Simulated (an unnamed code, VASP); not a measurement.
SiRu in VASP and in the unnamed code

The input INCAR:

```
SYSTEM = SiRu
PREC = Accurate
ENCUT = 520
EDIFF = 1E-6
ISMEAR = 0
SIGMA = 0.15
LREAL = .FALSE.
LASPH = .TRUE.
NELM = 100
ALGO = Fast
ISIF = 2
LWAVE = .FALSE.
LCHARG = .FALSE.
GGA = PE
NBANDS = 16
```

File KPOINTS:

```
regular mesh
0
G
  16 16 16
  0 0 0
```

POSCAR

```
SiRu
1.0
    2.9359697289      0.0000000000      0.0000000000
    0.0000000000      2.9359697289      0.0000000000
    0.0000000000      0.0000000000      2.9359697289
Si Ru
1 1
Direct
    0.4168928761      0.4792232190      0.5000000000
    0.0230935349      0.0057733837      0.0000000000
```

Input for the unnamed code:

```yaml
crystal:
  lattice:
    - [2.9359697289, 0.0, 0.0]
    - [0.0, 2.9359697289, 0.0]
    - [0.0, 0.0, 2.9359697289]
  atoms:
    - { symbol: Si, position: [0.4168928761, 0.479223219, 0.5] }
    - { symbol: Ru, position: [0.0230935349, 0.0057733837, 0.0] }
basis:
  ecutwfc: 420
kpoints:
  mp_grid: { grid: [16, 16, 16] }
hamiltonian:
  xc: pbe
scf:
  occupations: { method: gaussian, width: 0.15 }
output:
  forces: true
  stress: true
  eigenvalues: true
  write_density: true
  write_potential: true
  elf: true
  volumetric_format: npy
```

Change from the starting cell: mode 4 frozen in at -0.244 Å and mode 5 at -0.061 Å (largest displacements).

Alike in both runs: task single point; functional PBE; k mesh 16 × 16 × 16; occupations gaussian, width 0.15 eV; no spin polarisation.

|  | VASP | unnamed code |
| --- | --- | --- |
| version | VASP 6.6.1 | unnamed code |
| potentials or method | VASP PAW PBE potentials, release 64 (Si, Ru_pv) | scalar-relativistic, plane waves, PAW |
| plane-wave cutoff (eV) | 520 | 420 |
| valence electrons in the cell | 18 | 20 |

VASP gave:

| Quantity | Value |
| --- | --- |
| gap on the k mesh at the Fermi level (eV) | none |
| pressure (GPa) | 9.2 |
| largest component of the traceless stress (GPa) | 5.65 |
| rms of the force components (eV/Å) | 1.052 |

Q: Which values does the unnamed code return?

A: gap on the k mesh at the Fermi level (eV): none; pressure (GPa): 9.2; largest component of the traceless stress (GPa): 5.59; rms of the force components (eV/Å): 1.039.

Atom by atom the forces differ by 0.014 eV/Å (rms over components). A gap of «none» marks a metal or a gap that the smearing closes. The functional is the same, so the differences come from potentials, cutoffs and numerics. The two sets of potentials don't hold the same shells in valence.

Caveats: forces of over 1 eV/Å show positions far from the minimum, so gaps and moduli don't describe the material at rest.

How long it took:

|  | VASP | unnamed code |
| --- | --- | --- |
| wall time | not given | 46 s |
| run on | 1 core | 1 thread |
| processor | Intel Xeon 6975P-C (Granite Rapids) | Arm Neoverse V1 |
| launch command | `mpirun -np 1 vasp_std > vasp.out` | `dft run input.yaml --threads 1 --pin off --max-ram 2048MiB --backend cpu --events-out ev --progress --plain --runs-dir out` |

Each run was timed once on a shared host, so it is rough. A time includes anything else that the run computed. The unnamed code was a development build.
